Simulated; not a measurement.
# Hf2Si: convergence with ecutrho ratio

Hf2Si:

```
CELL_PARAMETERS angstrom
-3.27535 3.27535 2.58282
3.27535 -3.27535 2.58282
3.27535 3.27535 -2.58282
ATOMIC_POSITIONS crystal
Hf 0.16906 0.65263 0.81555
Hf 0.66699 0.85275 0.49876
Hf 0.84776 0.34563 0.19791
Hf 0.34309 0.15815 0.50350
Si 0.73721 0.73742 0.98868
Si 0.24860 0.25104 0.01084
```

The cell comes from a database or a generator and needn't be the stable form of this composition.

The cell isn't the ideal one: atoms moved at random, drawn with an rms of 0.05 Å.

- Program: an electronic-structure code
- Task: convergence study
- Functional: LDA
- Potentials or basis: built-in PAW
- Cutoff: 420 eV
- Density cutoff: 1680 eV
- k mesh: 5 × 5 × 4
- Occupations: gaussian, width 0.05 eV
- Spin: no spin polarisation

These are the settings of the first run; the series varies ecutrho ratio, with any setting tied to it.

Hardware: 2 threads of Arm Neoverse V2, on a shared host.

| ecutrho ratio | energy less the tightest run, at zero smearing (meV/atom) | SCF cycles | CPU time (s) | peak memory (GiB) |
| --- | --- | --- | --- | --- |
| 4 | 0.00 | 8 | 37 | 0.54 |
| 5 | 0.00 | 8 | 38 | 0.54 |
| 6 | 0.00 | 8 | 37 | 0.56 |
| 8 | 0.00 | 8 | 37 | 0.58 |
| 10 | 0.00 | 8 | 37 | 0.61 |
| 12 | 0.00 | 8 | 36 | 0.64 |

Against the tightest run, the energy stays within 1 meV/atom from 4 on. The tightest run that finished is the yardstick and may itself not be fully converged.

 Spin-orbit coupling is left out, which matters for the levels of Hf.
